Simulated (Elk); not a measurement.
# Zn in Elk: electrostatic potential with LDA

Aim: the electrostatic potential of Zn with LDA.

Program: Elk 11.2.3 (patched build). These are calculated values, not measurements. Logs are shortened: lines on timing, memory, paths and dates and some standing lists are left out, and cuts for length are marked.

### Step 1. The cell of the first run

The cell holds a slab with vacuum, 5 atoms: a = 2.665 Å, b = 2.665 Å, c = 24.893 Å, α = 90.00°, β = 90.00°, γ = 120.00°.

### Step 2. Electrostatic potential, LDA (the (0 0 1) slab of Zn, cut from the database cell, not relaxed)

The input, elk.in:

```
tasks
  0
  43
  33
  53

xctype
  3

rgkmax
  7.0

gmaxvr
  12.0

lmaxo
  7

nempty
  8

epspot
  1e-06

epsengy
  1e-05

maxscl
  120

stype
  3

swidth
  0.001837466

plot3d
  0 0 0
  1 0 0
  0 1 0
  0 0 1
  10 10 89

tshift
  .false.

sppath
  './'

avec
  5.03573849794 0.00000000000 0.00000000000
  -2.51786924901 4.36107746606 0.00000000000
  0.00000000000 0.00000000000 47.04170831076

atoms
  1
  'Zn.in'
  5
  0.3333333333 0.6666666666 0.3012846779   0.000 0.000 0.000
  0.6666666667 0.3333333334 0.4006423389   0.000 0.000 0.000
  0.3333333333 0.6666666666 0.5000000000   0.000 0.000 0.000
  0.6666666667 0.3333333334 0.5993576611   0.000 0.000 0.000
  0.3333333333 0.6666666666 0.6987153221   0.000 0.000 0.000

ngridk
  11 11 1
```

The input, Zn.in:

```
 'Zn'                                       : spsymb
 'zinc'                                     : spname
  -30.0000                                  : spzn
   119233.3130                              : spmass
  0.365148E-06    2.4000    37.9880    500    : rminsp, rmt, rmaxsp, nrmt
  10                                        : nstsp
   1   0   1   2.00000  T                   : nsp, lsp, ksp, occsp, spcore
   2   0   1   2.00000  T
   2   1   1   2.00000  T
   2   1   2   4.00000  T
   3   0   1   2.00000  T
   3   1   1   2.00000  F
   3   1   2   4.00000  F
   3   2   2   4.00000  F
   3   2   3   6.00000  F
   4   0   1   2.00000  F
   1                                        : apword
    0.1500   0  F                           : apwe0, apwdm, apwve
   0                                        : nlx
   5                                        : nlorb
   0   2                                    : lorbl, lorbord
    0.1500   0  F                           : lorbe0, lorbdm, lorbve
    0.1500   1  F
   1   2                                    : lorbl, lorbord
    0.1500   0  F                           : lorbe0, lorbdm, lorbve
    0.1500   1  F
   2   2                                    : lorbl, lorbord
    0.1500   0  F                           : lorbe0, lorbdm, lorbve
    0.1500   1  F
   1   2                                    : lorbl, lorbord
    0.1500   0  F                           : lorbe0, lorbdm, lorbve
   -3.0221   0  T
   2   2                                    : lorbl, lorbord
    0.1500   0  F                           : lorbe0, lorbdm, lorbve
   -0.3778   0  T
```

Potentials or basis: APW+lo light.

The run is started by

```bash
OMP_NUM_THREADS=8 elk
```

INFO.OUT:

```text
┌─────────────────────────┐
│ Elk code version 11.2.3 │
└─────────────────────────┘

All units are atomic (Hartree, Bohr, etc.)

┌─────────────────────────────────────────────────┐
│ Ground-state run starting from atomic densities │
└─────────────────────────────────────────────────┘

Lattice vectors :
   5.035738498       0.000000000       0.000000000
  -2.517869249       4.361077466       0.000000000
   0.000000000       0.000000000       47.04170831

Reciprocal lattice vectors :
   1.247718743      0.7203707520      -0.000000000
   0.000000000       1.440741504       0.000000000
   0.000000000      -0.000000000      0.1335662656

Unit cell volume      :    1033.094514
Brillouin zone volume :   0.2401040855

Muffin-tin inner radius fraction :   0.1000000000E-01

Nuclei treated as point charges

Species : 1 (Zn)
 parameters loaded from : Zn.in
 name : zinc
 nuclear charge    :   -30.00000000
 electronic charge :    30.00000000
 atomic mass :    119233.3130
 muffin-tin radius :    2.400000000
 number of radial points in muffin-tin :    497
 inner part over the whole radius :   0.9843840322E-02
 number on inner part of muffin-tin    :    351
 approximate nuclear radius :   0.7484757725E-04
 number of mesh points to nuclear radius :    169
 atomic positions (lattice), magnetic fields (Cartesian) :
  1 :   0.33333333  0.66666667  0.30128468    0.00000000  0.00000000  0.00000000
  2 :   0.66666667  0.33333333  0.40064234    0.00000000  0.00000000  0.00000000
  3 :   0.33333333  0.66666667  0.50000000    0.00000000  0.00000000  0.00000000
  4 :   0.66666667  0.33333333  0.59935766    0.00000000  0.00000000  0.00000000
  5 :   0.33333333  0.66666667  0.69871532    0.00000000  0.00000000  0.00000000

Total number of atoms per unit cell :    5
Total muffin-tin volume :    289.5291790
 ratio of muffin-tin to unit cell volume :   0.2802542992

Spin treatment :
 spin-unpolarised

Number of Bravais lattice symmetries :   24
Number of crystal symmetries         :   12
Crystal has no inversion symmetry
Complex Hermitian eigensolver will be used

k-point grid :     11    11     1
k-point offset :    0.000000000       0.000000000       0.000000000
k-point set is reduced with full crystal symmetry group
Total number of k-points :       26

Muffin-tin radius times maximum |G+k| :    7.000000000
 using average radius
Maximum |G+k| for APW functions       :    2.916666667
Maximum (1/2)|G+k|²                   :    4.253472222
Maximum |G| for potential and density :    12.00000000
Constant for pseudocharge density :    7
 order of it for each species :   14
 order of it for pair densities of each species (exact exchange by exxq0 0: 15) :   10
Radial integration step length :    1

G-vector grid sizes :     20    20   180
Number of G-vectors :    30287

Maximum angular momentum used for
 APW functions            :    8
 outer part of muffin-tin :    7
 inner part of muffin-tin :    2

Total nuclear charge    :   -150.0000000
Total core charge       :    60.00000000
Total valence charge    :    90.00000000
Total excess charge     :    0.000000000
Total electronic charge :    150.0000000

Effective Wigner radius, rₛ :    1.180284568

Number of empty states         :     40
Total number of valence states :     86
Total number of core states    :     60

Third-order local-orbitals added for an l without core states : T
Total number of local-orbitals :    110

Exchange-correlation functional :      3     0     0
 Perdew-Wang/Ceperley-Alder, Phys. Rev. B 45, 13244 (1992)
 gradient requirement :    0
 local density approximation (LDA)

Smearing type :    3
 Fermi-Dirac
Smearing width :   0.1837466000E-02
Effective electronic temperature (K) :    580.2258717

Mixing type :    3
 Broyden mixing, J. Phys. A: Math. Gen. 17, L317 (1984)

Kohn-Sham potential initialised from atomic data

┌──────────────────────────────┐
│ Self-consistent loop started │
└──────────────────────────────┘

┌─────────────────┐
│ Loop number : 1 │
└─────────────────┘

Energies :
 Fermi                       :    -0.28822305864475E-01
 sum of occupied eigenvalues :     -5166.3881558641
 electron kinetic            :      9114.7468832729
 core electron kinetic       :      8057.4524727927
 Coulomb                     :     -17738.587780258
 Coulomb potential           :     -13837.036372128
 nuclear-nuclear             :      5258.8085316196
 electron-nuclear            :     -32178.883175481
 Madelung                    :     -10820.069594194
 xc potential                :     -444.09866700855
 exchange                    :     -330.31408287177
 correlation                 :     -13.324768182874
 electron entropic           :    -0.63000968964032E-03
 total energy                :     -8967.4803780494

Density of states at Fermi energy :    59.28064114
 (states/Hartree/unit cell)

Estimated indirect band gap :   0.2455090176E-02
 from k-point 22 to k-point 26
Estimated direct band gap   :   0.1462885808E-01
 at k-point 26

Charges :
 core                        :    60.00000000
 valence                     :    90.00000000
 interstitial                :    5.573465230
 muffin-tins (core leakage)
  species : 1 (Zn)
   atom 1                    :    28.85137491     (  0.8506135859E-04)
   atom 2                    :    28.90484018     (  0.8581343661E-04)
   atom 3                    :    28.91410459     (  0.8581459226E-04)
   atom 4                    :    28.90484018     (  0.8581343661E-04)
   atom 5                    :    28.85137491     (  0.8506135859E-04)
 total in muffin-tins        :    144.4265348
 total calculated charge     :    149.9969488
 total charge                :    150.0000000
 error                       :   0.3051174099E-02

┌─────────────────┐
│ Loop number : 2 │
└─────────────────┘

Energies :
 Fermi                       :    -0.28224738932226E-01
 sum of occupied eigenvalues :     -5166.4813587623
 electron kinetic            :      9115.3415155167
 core electron kinetic       :      8057.5397446809
 Coulomb                     :     -17739.009684013
 Coulomb potential           :     -13837.303090024
 nuclear-nuclear             :      5258.8085316196
 electron-nuclear            :     -32179.455622405
 Madelung                    :     -10820.358139002
 xc potential                :     -444.51978425534
 exchange                    :     -330.34702783458
 correlation                 :     -13.325595172535
 electron entropic           :    -0.63378375688786E-03
 total energy                :     -8967.3414252876

Density of states at Fermi energy :    59.79757343
 (states/Hartree/unit cell)

Estimated indirect band gap :   0.2373402800E-02
 from k-point 22 to k-point 26
Estimated direct band gap   :   0.1452075615E-01
 at k-point 26

Charges :
 core                        :    60.00000000
 valence                     :    90.00000000
 interstitial                :    5.567412852
 muffin-tins (core leakage)
  species : 1 (Zn)
   atom 1                    :    28.85380677     (  0.8493122589E-04)
   atom 2                    :    28.90565861     (  0.8566696402E-04)
   atom 3                    :    28.91365640     (  0.8566929267E-04)
   atom 4                    :    28.90565861     (  0.8566696402E-04)
   atom 5                    :    28.85380677     (  0.8493122589E-04)
 total in muffin-tins        :    144.4325871
 total calculated charge     :    149.9969549
 total charge                :    150.0000000
 error                       :   0.3045084965E-02

RMS change in Kohn-Sham potential (target) :   0.1038710659     (  0.1000000000E-05)
Absolute change in total energy (target)   :   0.1389527618     (  0.1000000000E-04)

[... 18 loops left out; their totals and residuals stand in TOTENERGY.OUT and RMSDVS.OUT ...]

┌──────────────────┐
│ Loop number : 21 │
└──────────────────┘

Energies :
 Fermi                       :     0.22274067191350E-01
 sum of occupied eigenvalues :     -5164.4564782078
 electron kinetic            :      9127.3273359307
 core electron kinetic       :      8057.9695033120
 Coulomb                     :     -17749.868265828
 Coulomb potential           :     -13835.426635655
 nuclear-nuclear             :      5258.8085316196
 electron-nuclear            :     -32202.937447033
 Madelung                    :     -10832.154948000
 xc potential                :     -456.35717848311
 exchange                    :     -331.27229724140
 correlation                 :     -13.349909245271
 electron entropic           :    -0.80422321009046E-03
 total energy                :     -8967.1639406074

Density of states at Fermi energy :    77.84608607
 (states/Hartree/unit cell)

Estimated indirect band gap :   0.1108982577E-02
 from k-point 22 to k-point 1
Estimated direct band gap   :   0.1518537778E-01
 at k-point 26

Charges :
 core                        :    60.00000000
 valence                     :    90.00000000
 interstitial                :    5.371920172
 muffin-tins (core leakage)
  species : 1 (Zn)
   atom 1                    :    28.89481713     (  0.8031002495E-04)
   atom 2                    :    28.94621197     (  0.8059704076E-04)
   atom 3                    :    28.94602163     (  0.8057141636E-04)
   atom 4                    :    28.94621197     (  0.8059704076E-04)
   atom 5                    :    28.89481713     (  0.8031002495E-04)
 total in muffin-tins        :    144.6280798
 total calculated charge     :    149.9971830
 total charge                :    150.0000000
 error                       :   0.2817043447E-02

RMS change in Kohn-Sham potential (target) :   0.7562888941E-08 (  0.1000000000E-05)
Absolute change in total energy (target)   :   0.9149067409E-05 (  0.1000000000E-04)

Convergence targets achieved

┌──────────────────┐
│ Loop number : 22 │
└──────────────────┘

Energies :
 Fermi                       :     0.22274066706350E-01
 sum of occupied eigenvalues :     -5164.4564783472
 electron kinetic            :      9127.3273351739
 core electron kinetic       :      8057.9695031760
 Coulomb                     :     -17749.868265806
 Coulomb potential           :     -13835.426634827
 nuclear-nuclear             :      5258.8085316196
 electron-nuclear            :     -32202.937447825
 Madelung                    :     -10832.154948392
 xc potential                :     -456.35717869432
 exchange                    :     -331.27229724025
 correlation                 :     -13.349909245315
 electron entropic           :    -0.80422325801784E-03
 total energy                :     -8967.1639413407

Density of states at Fermi energy :    77.84609123
 (states/Hartree/unit cell)

Estimated indirect band gap :   0.1108982233E-02
 from k-point 22 to k-point 1
Estimated direct band gap   :   0.1518537650E-01
 at k-point 26

Charges :
 core                        :    60.00000000
 valence                     :    90.00000000
 interstitial                :    5.371920174
 muffin-tins (core leakage)
  species : 1 (Zn)
   atom 1                    :    28.89481713     (  0.8031002496E-04)
   atom 2                    :    28.94621197     (  0.8059703996E-04)
   atom 3                    :    28.94602162     (  0.8057141704E-04)
   atom 4                    :    28.94621197     (  0.8059703996E-04)
   atom 5                    :    28.89481713     (  0.8031002496E-04)
 total in muffin-tins        :    144.6280798
 total calculated charge     :    149.9971830
 total charge                :    150.0000000
 error                       :   0.2817043433E-02

┌──────────────────────────────┐
│ Self-consistent loop stopped │
└──────────────────────────────┘

Warning : the occupied levels lie far from the species files' linearisation energy :   0.3751535398

Wrote STATE.OUT
```

Run time: 34 s. Hardware: 8 threads of Arm Neoverse V2, shared host; peak memory 0.28 GiB.

Results:

```
Free energy                          : -244008.9615 eV
Band gap on the k mesh               : none (metal or under the smearing width)
Work function                        : 4.44 eV
Density of states at the Fermi level : 2.86 states/eV per cell
```

Caveat: levels beside a vacuum are less certain in this program; the basis is light, so values aren't converged; total energies stand somewhat high, since the linearisation energies lie far from the occupied levels.
